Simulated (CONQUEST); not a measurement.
The system is WSeS, a slab with vacuum.

```
CELL_PARAMETERS angstrom
3.24783 0.00000 0.00000
0.00000 5.62541 0.00000
0.00000 0.00000 22.77338
ATOMIC_POSITIONS crystal
W 0.00000 0.66667 0.54868
W 0.50000 0.16667 0.54868
W 0.00000 0.00000 0.84945
W 0.50000 0.50000 0.84945
Se 0.00000 0.00000 0.62280
Se 0.50000 0.50000 0.62280
Se 0.00000 0.00000 0.47462
Se 0.50000 0.50000 0.47462
S 0.00000 0.66667 0.78190
S 0.50000 0.16667 0.78190
S 0.00000 0.66667 0.91695
S 0.50000 0.16667 0.91695
```

| Item | Value |
| --- | --- |
| Program | CONQUEST 1.3 |
| Task | single point |
| Functional | PBEsol |
| Potentials or basis | PseudoDojo NC PBEsol, DZP, grid cutoff 120 Ha |
| k mesh | 8 × 5 × 2 |
| Occupations | fermi-dirac, width 0.05 eV |
| Spin | no spin polarisation |

On this cell: largest force 0.482 eV/Å; band gap on the k mesh 0.92 eV.

The same run follows on a disturbed copy (atoms moved at random, drawn with an rms of 0.05 Å):

```xyz
12
Lattice="3.2478 0.0000 0.0000 0.0000 5.6254 0.0000 0.0000 0.0000 22.7734" Properties=species:S:1:pos:R:3 pbc="T T T"
W     1.6158    0.9414   12.5127
W     3.2397    3.7541   12.5127
W     1.6126    2.8301   19.2701
W     3.2365    0.0174   19.2701
Se    1.5915    2.7658   14.1419
Se    3.2154    5.5785   14.1419
Se    0.0161    5.6055   10.8341
Se    1.6401    2.7928   10.8341
S     0.0652    3.7750   17.8537
S     1.6891    0.9623   17.8537
S     1.5963    0.9011   20.8737
S     3.2202    3.7138   20.8737
```

**Question.** What does the disturbed cell give?

**Answer.** The energy moves by +54.5 meV/atom; largest force 3.355 eV/Å; band gap on the k mesh 0.66 eV.

Forces in eV/Å, atoms in the order of the input:
```
W   -0.021 -0.830 -0.872
W   -0.021 -0.830 -0.872
W    0.850 -0.437  3.216
W    0.850 -0.437  3.216
Se   0.240  0.572  1.675
Se   0.240  0.572  1.675
Se  -0.216  0.239 -0.752
Se  -0.216  0.239 -0.752
S   -1.008 -0.015 -2.799
S   -1.008 -0.015 -2.799
S    0.133  0.454 -0.492
S    0.133  0.454 -0.492
```

Stress tensor (GPa, compression positive):
```
 1.04 -0.44  1.81
-0.44  1.59  0.94
 1.81  0.94  5.17
```

Caveats: the box holds several primitive cells, so bands are folded and the points are those of the box's own zone; spin-orbit coupling is left out, which moves the levels of the heavy elements; the basis of atomic orbitals isn't converged, which shifts pressures, moduli and gaps.

A k mesh can miss the band edges.

Cost: of two timed runs behind this (PBEsol single point), the shorter needed 10 min of wall time and the longer 11 min, on one thread of Intel Xeon Platinum 8375C (Ice Lake). Launch command: `OMP_NUM_THREADS=1 Conquest`. The hosts were shared with other jobs, which can slow a run.
